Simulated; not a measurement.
ZrS: a faulty run and its cure

Intended: ZrS, PBEsol, plane waves and PAW. The input:

```yaml
crystal:
  lattice:
    - [0.0, 2.625, 2.625]
    - [2.625, 0.0, 2.625]
    - [2.625, 2.625, 0.0]
  atoms:
    - { symbol: Zr, position: [0.0, 0.0, 0.0] }
    - { symbol: S, position: [0.5, 0.5, 0.5] }
basis:
  ecutwfc: 420
kpoints:
  mp_grid: { grid: [1, 1, 1] }
hamiltonian:
  xc: pbesol
scf:
  occupations: { method: gaussian, width: 0.1 }
output:
  forces: true
  stress: true
  eigenvalues: true
```

Command:

```bash
dft run input.yaml --threads 1 --pin off --max-ram 2560MiB --backend cpu --events-out ev --progress --plain --runs-dir out
```

The program printed (HF is the Harris–Foulkes energy, dr2 the density residual in eV):

```text
Basis set: ecut = 420 eV, 725 PW (Γ), exchange–correlation on 50×50×50 points (8 copies of the dense FFT grid, shifted against one another)
Bands: 13, of which v1, the nominal top of the filled ones, is band 9 counted from 1 (8 counted from 0)
Symmetry: 48 space group operations
Space group: Fm-3m (ITA 225), of the structure as read, at distance tolerance 3.3e-5 Å
k-points: 1
PAW frozen core: Zr, regenerated for the run's functional, and the local potential with it (the file was generated under x = pbe(κ = 0.804, μ = 0.2195), c = pbe(β = 0.0667))
PAW frozen core: S, regenerated for the run's functional, and the local potential with it (the file was generated under x = pbe(κ = 0.804, μ = 0.2195), c = pbe(β = 0.0667))
Initial density: superposition of atomic densities, corrected by the library's trained network
SCF iter   1: HF=-5004.464453 eV  Δρ=8.37e-2  dr2=4.34e0
SCF iter   2: HF=-5004.516323 eV  Δρ=2.30e-1  dr2=3.59e1  recentre
SCF iter   3: HF=-5003.840185 eV  Δρ=6.46e-2  dr2=2.77e0
SCF iter   4: HF=-5003.352283 eV  Δρ=4.92e-2  dr2=1.61e0
   ...
SCF iter  13: HF=-5002.828723 eV  Δρ=7.22e-5  dr2=3.59e-6
SCF iter  14: HF=-5002.828723 eV  Δρ=2.04e-5  dr2=2.83e-7
SCF iter  15: F=-5002.828723 eV  HF=-5002.828723 eV  Δρ=1.92e-6  dr2=2.49e-9
SCF 1 converged in 15 iterations: F = -5002.828723 eV  dr2 = 2.49e-9
SCF converged after 15 iterations
Free energy (F): -5002.828723 eV
E sigma→0 (E₀):  -5002.724907 eV
Entropy (-TS):   -0.207633 eV (-103.817 meV/atom)
Fermi energy:    12.794509 eV
--- Forces (eV/Å), atoms counted from 1 ---
  atom   1  Zr    -0.00000000     0.00000000     0.00000000
  atom   2  S      0.00000000    -0.00000000    -0.00000000
--- Stress (GPa, compression-positive) ---
       55.309584       0.000000      -0.000000
        0.000000      55.309584       0.000000
        0.000000       0.000000      55.309584
  P = ⅓ Tr σ = 55.3096 GPa (553.096 kbar)
```

Question: The run finished without an error. What is wrong all the same?

Answer: The fault is one k-point for a metal. One point can't sample a Fermi surface. The cure is a converged mesh.

Fix:

```diff
 kpoints:
-  mp_grid: { grid: [1, 1, 1] }
+  mp_grid: { grid: [14, 14, 14] }
```

With the mended input the run converges and gives a pressure of -6.43 GPa, no gap. The faulty run's energy lay 6.92 eV per atom higher.

The mended run took 5.9 s on 1 thread of Arm Neoverse V1, with other jobs on the host, peak memory 0.34 GiB.